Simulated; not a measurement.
# Ga3Pt2: compression at zero temperature

The task here is to estimate one member of a computed series from the others.

Method: DFT r2SCAN, scalar-relativistic, plane waves, PAW.

1 further run of the same task is left out (set aside as unsound or not needed).

### The starting structure

It takes space group P-3m1 (No. 164, trigonal). The conventional cell has a = 4.238 Å, b = 4.238 Å, c = 5.260 Å, α = 90.00°, β = 90.00°, γ = 120.00°. Ga (site symmetry -3m) has 6 Pt at 2.60 Å in its first shell of neighbours. Around Ga (site symmetry 3m) lie 5 Pt at 2.51 to 2.75 Å and 3 Ga at 2.88 Å. Pt (site symmetry 3m) is surrounded by 8 Ga at 2.51 to 2.75 Å.

Coordinates:

```
CELL_PARAMETERS angstrom
4.23805 0.00000 0.00000
-2.11902 3.67026 0.00000
0.00000 0.00000 5.26009
ATOMIC_POSITIONS crystal
Ga 0.00000 0.00000 0.00000
Ga 0.33333 0.66667 0.64349
Ga 0.66667 0.33333 0.35651
Pt 0.33333 0.66667 0.16692
Pt 0.66667 0.33333 0.83308
```

This cell was relaxed beforehand with the same method: volume 16.36 Å³/atom, gap on the mesh none (metal).

Set-up of the first run:

File input.yaml:

```yaml
crystal:
  lattice:
    - [4.2783109646, 0.0, 0.0]
    - [-2.1391554823, 3.7051259806, 0.0]
    - [0.0, 0.0, 5.3100678718]
  atoms:
    - { symbol: Ga, position: [0.0, 0.0, 0.0] }
    - { symbol: Ga, position: [0.3333333333, 0.6666666667, 0.6434900404] }
    - { symbol: Ga, position: [0.6666666667, 0.3333333333, 0.3565099596] }
    - { symbol: Pt, position: [0.3333333333, 0.6666666667, 0.1669197516] }
    - { symbol: Pt, position: [0.6666666667, 0.3333333333, 0.8330802484] }
basis:
  ecutwfc: 500
kpoints:
  mp_grid: { grid: [12, 12, 8] }
hamiltonian:
  xc: r2scan
scf:
  occupations: { method: gaussian, width: 0.1 }
output:
  forces: true
  stress: true
  eigenvalues: true
relax:
  adjacent_minimum: "off"
  f_tol: 0.008
  max_steps: 50
  cell: { stress_tol: 0.08, p_target: -3.0 }
```

Command:

```sh
$ dft run input.yaml --threads 1 --pin off --max-ram 2560MiB --backend cpu --events-out ev --progress --plain --runs-dir out
```

Among the steps run: Relaxing at -3 GPa; Target pressure 3 GPa; Relaxing at 8 GPa; Target pressure 15 GPa; Relaxing at 30 GPa.

One of the session's tables, all rows but one given; the rest of the session is left out.

Lengths are those of the vectors of the cell that was run:

```
P (GPa)  V (Å³/atom)  a (Å)  b (Å)  c (Å)  ΔH (eV/atom)
     -3        16.71  4.273  4.273  5.285        -0.310
      0        16.36  4.238  4.238  5.260         0.000
      3            ?      ?      ?      ?             ?
      8        15.62  4.168  4.168  5.192         0.798
     15        15.11  4.119  4.119  5.141         1.468
     30        14.27  4.036  4.036  5.057         2.841
```

Estimate the missing values for P (GPa) = 3.

Worked estimate for «V (Å³/atom)». A straight line through the neighbours (0, 16.36) and (8, 15.62) gives 16.36 + (15.62 − 16.36) × (3 − 0) / (8 − 0) = 16.08; a parabola fitted to 4 rows on both sides gives 16.06.

**Answer.** V (Å³/atom): 16.06; a (Å): 4.209; b (Å): 4.209; c (Å): 5.233; ΔH (eV/atom): 0.303. In «V (Å³/atom)» the line misses by +0.02 and the parabola by 0.00.

ΔH is E + PV over the energy at zero pressure; a, b and c are the vectors of the computed cell. 

Caveats from the session: Other structures may take over in this range; these runs cannot find them.

Time and hardware: 6 timed runs behind this (inputs of 5 atoms) needed 4.3 to 8.1 min of wall time each (median 5 min), on one thread of Arm Neoverse V1. Of these: r2SCAN cell relaxation, 8.1 min. The hosts were shared, and the program was a development build.
